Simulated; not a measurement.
# A point defect in BN

Computed with an electronic-structure code, DFT PBE, scalar-relativistic, plane waves, PAW. Settings: 420 eV cutoff, 2×2×2 k-mesh, Gaussian smearing of 0.01 eV, collinear spin in charge 0 alone.

Host crystal, relaxed:

```
B N
1.0
     2.51218    0.00000    0.00000
    -1.25609    2.17561    0.00000
     0.00000    0.00000    8.34316
B N
2 2
Direct
  0.33333 0.66667 0.25000
  0.66667 0.33333 0.75000
  0.33333 0.66667 0.75000
  0.66667 0.33333 0.25000
```

Supercell of 36 atoms, rows in host cell vectors: 0 -3 0; -3 0 0; 0 0 -1. Atoms relax at the host's cell from a start displaced at random by 0.05 Å near the defect, so other minima may exist. The cell is small, so energies carry finite-size errors of tenths of an eV. The host's Kohn–Sham gap is 4.40 eV. Atoms are taken from and returned to the elements' standard states. Charged cells are corrected for image charges with the computed static dielectric tensor (mean 4.4) and aligned with the host's potential at far atoms (alignment terms reach 0.76 eV; the program doubts the alignment in some charges, where it is up to 0.76 eV). No band-filling term is added, and the Fermi level counts from the host's valence band top.

Starting moments were lost in some runs.

The defect is a foreign atom on a B site at (0.333, 0.667, 0.250) of the host cell.

| charge | E_f at the valence band top (eV) | over the neutral state (eV) | moment (μB) | largest move (Å) | atoms near the site |
| --- | --- | --- | --- | --- | --- |
| +1 | 3.36 | 0.16 | 0.00 | 0.10 | 3 N at 1.54 Å |
| 0 | 3.20 | 0.00 | 0.00 | 0.10 | 3 N at 1.53 Å |
| -1 | 4.39 | 1.20 | 0.00 | 0.10 | 3 N at 1.53 Å |

Among the charges computed the stable one is 0 at the valence band top, changing to -1 at 1.20 eV. In charge +1 the extra carrier would gain by moving to a band edge of the host, so it isn't bound in the gap. In charge +1, 0 the cell has partly filled bands: a level of the defect may be part filled, the carrier may sit in the host's bands, or levels may cross between the k points, so transitions that involve it are doubtful.

Question: Which element is it? Judge by the nearest distance in charge 0 and covalent radii.
A. Se
B. Sn
C. Pt
D. Al
E. Be

Answer: E. The nearest neighbour is N at 1.53 Å, and the summed covalent radii with N are 1.92 Å for Al, 1.67 Å for Be, 2.07 Å for Pt, 1.91 Å for Se, 2.10 Å for Sn, so Be fits best. Bonds can miss such sums by a tenth of an ångström or more.

Run times: 7 of the runs behind this (inputs of 2 to 36 atoms) took 0.82 to 77 s of wall time each (median 4 s), on 1 to 8 threads of AMD EPYC 7R43 (Zen 3) or Arm Neoverse V2 (where recorded). For example: PBE single point, 3 s on 4 threads; PBE relaxation (3 runs), 26 to 77 s each on 4 threads. Launch command of the longest: `dft run input.yaml --threads 4 --pin off --max-ram 10240MiB --backend cpu --events-out ev --progress --plain --runs-dir out`. This isn't a like-for-like benchmark. Some machines were shared, and the program was a development build.
